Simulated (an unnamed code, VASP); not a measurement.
Given: the input of a run of VASP 6.6.1 on BaTe.

Contents of INCAR:

```
SYSTEM = BaTe
ALGO     = Normal         ! electronic algorithm
EDIFF    = 1E-7           ! SCF threshold, eV
ENCUT    = 520            ! plane-wave cutoff, eV
GGA      = PE             ! functional
ISIF     = 2              ! what is computed and relaxed
ISMEAR   = -1             ! smearing method
LASPH    = .TRUE.         ! aspherical terms in the spheres
LCHARG   = .FALSE.        ! write CHGCAR
LREAL    = .FALSE.        ! projectors in reciprocal space
LWAVE    = .FALSE.        ! write WAVECAR
NBANDS   = 15             ! bands
NELM     = 60             ! most SCF steps
PREC     = Accurate       ! precision mode
SIGMA    = 0.05           ! smearing width, eV
```

The input KPOINTS:

```
k-points
0
G
  7 7 7
  0 0 0
```

File POSCAR:

```
BaTe
1.0
    0.0000000000      3.3871134044      3.3871134044
    3.3871134044      0.0000000000      3.3871134044
    3.3871134044      3.3871134044      0.0000000000
Ba Te
1 1
Direct
    0.0000000000      0.0000000000      0.0000000000
    0.5000000000      0.5000000000      0.5000000000
```

Potentials or basis: VASP PAW PBE potentials, release 64 (Ba_sv, Te).

Command:

```console
$ cat potpaw_PBE.64/Ba_sv/POTCAR potpaw_PBE.64/Te/POTCAR > POTCAR
$ mpirun -np 1 vasp_std > vasp.out
```

**Question.** Translate it to the unnamed code. Potentials there: unnamed-code PAW.

**Answer.** As run (the cutoff follows the program's own potentials):

The input input.yaml:

```yaml
crystal:
  lattice:
    - [0.0, 3.3871134044, 3.3871134044]
    - [3.3871134044, 0.0, 3.3871134044]
    - [3.3871134044, 3.3871134044, 0.0]
  atoms:
    - { symbol: Ba, position: [0.0, 0.0, 0.0] }
    - { symbol: Te, position: [0.5, 0.5, 0.5] }
hamiltonian:
  xc: pbe
  pseudopotentials: { kind: paw }
kpoints:
  mp_grid: { grid: [7, 7, 7] }
scf:
  occupations: { method: fermi_dirac, width: 0.05 }
output:
  forces: true
  stress: true
  eigenvalues: true
```

Potentials or basis: unnamed-code PAW.

Launch:

```console
$ dft run input.yaml --threads 2 --pin off --max-ram 5120MiB --backend cpu --events-out ev --progress --plain --runs-dir out
```

Both were run:

|  | VASP | unnamed code | unnamed code less VASP |
| --- | --- | --- | --- |
| gap on the k mesh at the Fermi level (eV) | 1.33 | 1.43 | +0.104 |
| least direct gap on the mesh (eV) | 1.71 | 1.77 | +0.063 |
| pressure (GPa) | 5.2 | 4.7 | -0.47 |

The two sets of potentials don't hold the same shells in valence.

Caveats: spin-orbit coupling is left out, which moves the levels of the heavy elements; an odd mesh through Γ misses points on the zone boundary, where band edges often lie (VASP); odd divisions of the mesh miss points on the zone boundary, where band edges often lie, so the gap on the mesh can be too wide (unnamed code).

Time and hardware:

- unnamed code: 1.2 s of wall time on 2 threads of an Arm Neoverse V1, started by `dft run input.yaml --threads 2 --pin off --max-ram 5120MiB --backend cpu --events-out ev --progress --plain --runs-dir out`.

Each run was timed once on a shared host, so it is rough. A run may also have computed things that aren't shown. The unnamed code was a development build.
